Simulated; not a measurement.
LaP under changes of volume

One of the cells (27.339 Å³/atom); the others are scaled copies at fixed shape and fractional positions:

```
La P
1.0
     0.00000    3.01250    3.01250
     3.01250    0.00000    3.01250
     3.01250    3.01250    0.00000
La P
1 1
Direct
  0.00000 0.00000 0.00000
  0.50000 0.50000 0.50000
```

```yaml
Program: an electronic-structure code
Functional: PBE
Potentials_or_basis: built-in PAW
Cutoff: "420 eV (not typed: the program's choice for these potentials)"
k_mesh: 8 × 8 × 8
Occupations: fermi-dirac, width 0.05 eV
Spin: no spin polarisation
```

| volume (Å³/atom) | energy over the lowest point (meV/atom) | pressure (GPa) |
| --- | --- | --- |
| 25.699 | 37.85 | 6.3 |
| 26.245 | ? | ? |
| 26.792 | 7.48 | 2.6 |
| 27.339 | 1.13 | 1.0 |
| 27.886 | 0.00 | -0.4 |
| 28.432 | 3.62 | -1.7 |
| 28.979 | 11.53 | -2.9 |

Q: What does the run at 26.245 Å³/atom give?

A: Energy over the lowest point 19.55 meV/atom; pressure 4.4 GPa.

Worked out: A Birch-Murnaghan fit of order 3 (a polynomial in V^(-2/3)) to the other rows has its minimum at 27.74 Å³/atom with B0 = V·E''(V) = 72 GPa and B' = 3.7. It gives 19.54 meV/atom at 26.245 Å³/atom, against the run's 19.55, and -dE/dV = 4.4 GPa, against 4.4.

Energies are extrapolated to zero smearing.

Run times: 7 timed runs behind this (PBE single point; inputs of 2 atoms) took 2.8 to 3.8 s of wall time each (median 3 s), on one thread of Intel Xeon at 2.3 GHz. Launch command: `dft run input.yaml --threads 1 --pin off --max-ram 3584MiB --backend cpu --events-out ev --progress --plain --runs-dir out`. The hosts were shared, and the program was a development build.
